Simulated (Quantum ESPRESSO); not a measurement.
# LaCoO3 under changes of volume

One of the cells (11.017 Å³/atom); the others are scaled copies at fixed shape and fractional positions:

```
La Co O
1.0
     2.71067    1.56500    4.32848
    -2.71067    1.56500    4.32848
     0.00000   -3.13001    4.32848
La Co O
2 2 6
Cartesian
  0.0000 0.0000 9.7391
  0.0000 0.0000 3.2464
  0.0000 0.0000 6.4927
  0.0000 0.0000 0.0000
  1.2140 -1.0273 7.5748
  -1.4967 -0.5377 7.5748
  0.2827 1.5650 7.5748
  -1.2140 1.0273 5.4106
  1.4967 0.5377 5.4106
  -0.2827 -1.5650 5.4106
```

* Program: Quantum ESPRESSO 7.5
* Functional: PBEsol
* Potentials or basis: GBRV 1.5 PBEsol
* Cutoff: 612 eV
* Density cutoff: 4898 eV
* k mesh: 4 × 4 × 4
* Occupations: fermi-dirac, width 0.05 eV
* Spin: collinear spin, ferromagnetic start
* Starting moments: [0.0, 0.0, 2.0, 2.0, 0.0, 0.0, 0.0, 0.0, 0.0, 0.0] μB

| volume (Å³/atom) | energy over the lowest point (meV/atom) | pressure (GPa) | moment (μB per cell) | largest force (eV/Å) |
| --- | --- | --- | --- | --- |
| 10.356 | 19.44 | 11.9 | 2.36 | 0.134 |
| 10.577 | 6.24 | 6.7 | 2.41 | 0.084 |
| 10.797 | 0.02 | 2.0 | 2.44 | 0.035 |
| 11.017 | 0.00 | -2.2 | 2.47 | 0.010 |
| 11.238 | ? | ? | ? | ? |
| 11.458 | 13.88 | -8.1 | 3.34 | 0.068 |
| 11.678 | 26.80 | -11.2 | 3.36 | 0.104 |

Question: What does the run at 11.238 Å³/atom give?

Answer: Energy over the lowest point 5.56 meV/atom; pressure -4.7 GPa; moment 3.26 μB per cell; largest force 0.031 eV/Å.

Worked out: A Birch-Murnaghan fit of order 3 (a polynomial in V^(-2/3)) to the other rows has its minimum at 10.91 Å³/atom with B0 = V·E''(V) = 197 GPa and B' = 6.9 at fixed shape and positions, which overstates the stiffness. It gives 4.78 meV/atom at 11.238 Å³/atom, against the run's 5.56, and -dE/dV = -5.2 GPa, against -4.7. The moment follows no smooth curve through the other rows.

Energies are extrapolated to zero smearing.

Caveats: some runs use coarse meshes.

Time and hardware: 7 timed runs behind this (PBEsol single point; inputs of 10 atoms) took 3.3 to 4.6 min of wall time each (median 3.8 min), on 2 MPI ranks of Arm Neoverse V1. Launch command: `OMP_NUM_THREADS=1 mpirun -n 2 pw.x -nk 2 -in pw.in > pw.out`. The hosts were shared with other jobs, which can slow a run.
